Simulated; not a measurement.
**NiHg, one cell by several methods**

```
Ni Hg
1.0
     2.98500   -0.02239    0.00000
    -0.02239    2.98500    0.00000
     0.00000    0.00000    3.14000
Ni Hg
1 1
Direct
  0.50000 0.50000 0.50000
  0.00000 0.00000 0.00000
```

Atoms are numbered in the order listed.

The cell comes from COD entry 7221171, which wasn't checked; take it as a given geometry. The listed cell was then made from it by scaling, straining or moving an atom.

Spin–orbit coupling is left out, though it moves levels of the heavy atoms by tenths of an eV or more.

Methods: DFT, PBE, PAW with the program's default frozen-core files, scalar-relativistic; DFT, PBE, all-electron PAW with datasets made for the crystal, scalar-relativistic.

For PAW: a Γ-centred 14×14×13 k mesh, Fermi–Dirac smearing of 0.05 eV, cutoff 420 eV, spin-polarised from start moments Ni1 1.5 μB (the moments died away, and the run ended non-magnetic). The crystal-made all-electron datasets (AE datasets) take a cutoff of 300 eV at this cell. The runs share mesh, smearing and spin set-up. Plane-wave (PAW) pressures include the program's estimate of the Pulay term.

Stress and pressure are positive in compression.

The change that made this cell: xy engineering shear strain of -1.5 %.

Spin–orbit coupling is left out, which moves gradients at and beside heavy atoms by some per cent and at worst by a factor of two.

In a metal, gradients converge slowly with the k mesh: the values move by tens of per cent from one mesh to another, at times in sign, so only the comparison on one mesh counts.

| quantity | PAW | AE datasets |
| --- | --- | --- |
| pressure (GPa) | 18.31 | 18.30 |
| stress xx (GPa) | 18.56 | 18.55 |
| stress zz (GPa) | 17.80 | 17.79 |
| stress xy (GPa) | 1.51 | 1.52 |
| field gradient Vzz at Hg2 (10²¹ V/m²) | 1.33 | 1.32 |

PAW's pressure differs from the AE datasets value by about 0.01 GPa or less.

Timing: of two timed runs behind this (inputs of 2 atoms), the shorter needed 24 s of wall time and the longer 2 min, on one thread (processor not recorded). The program was a development build.
